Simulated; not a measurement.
# YBRh3: reading a single point

```
Y Rh B
1.0
     4.23003    0.00000    0.00000
     0.00000    4.23003    0.00000
     0.00000    0.00000    4.23003
Y Rh B
1 3 1
Direct
  0.00000 0.00000 0.00000
  0.00000 0.50000 0.50000
  0.50000 0.00000 0.50000
  0.50000 0.50000 0.00000
  0.50000 0.50000 0.50000
```

Method: PBE, no spin polarisation; PAW, plane waves to 420 eV, 8×8×8 Γ-centred mesh, fermi-dirac occupations (width 0.1 eV), atoms fixed.

**Question.** Is the cell too large or too small?

**Answer.** The pressure is -3.5 GPa (compression positive), so with the atoms held at these fractions the cell would first shrink.

**Question.** Metal or insulator?

**Answer.** It is a metal, with about 3.6 states/eV a cell as the mean within 0.25 eV of the Fermi level, mostly Rh d (93 %).

**Question.** Is it stable against the elements?

**Answer.** -0.78 eV an atom against the elements' usual phases (free molecules for gases, crystals otherwise, with no correction for O₂ or N₂), so it is bound against them; other compounds may still compete. Relaxing would lower it.

**Question.** How is the charge shared?

**Answer.** Bader charges in e: Y +1.68, B -0.10, Rh -0.53. In the mean Y gives up most and Rh takes most.

Origin: a database entry at a rescaled volume. Caveats: many states at the Fermi level without spin polarisation, so a magnetic state may lie lower.

Cost: the run behind this (5 atoms in its input) needed 52 s on one thread (processor not recorded). Launch command: `dft run input.yaml --threads 1 --pin off --max-ram 2560MiB --backend cpu --events-out ev --progress --plain --runs-dir out`. The program was a development build.
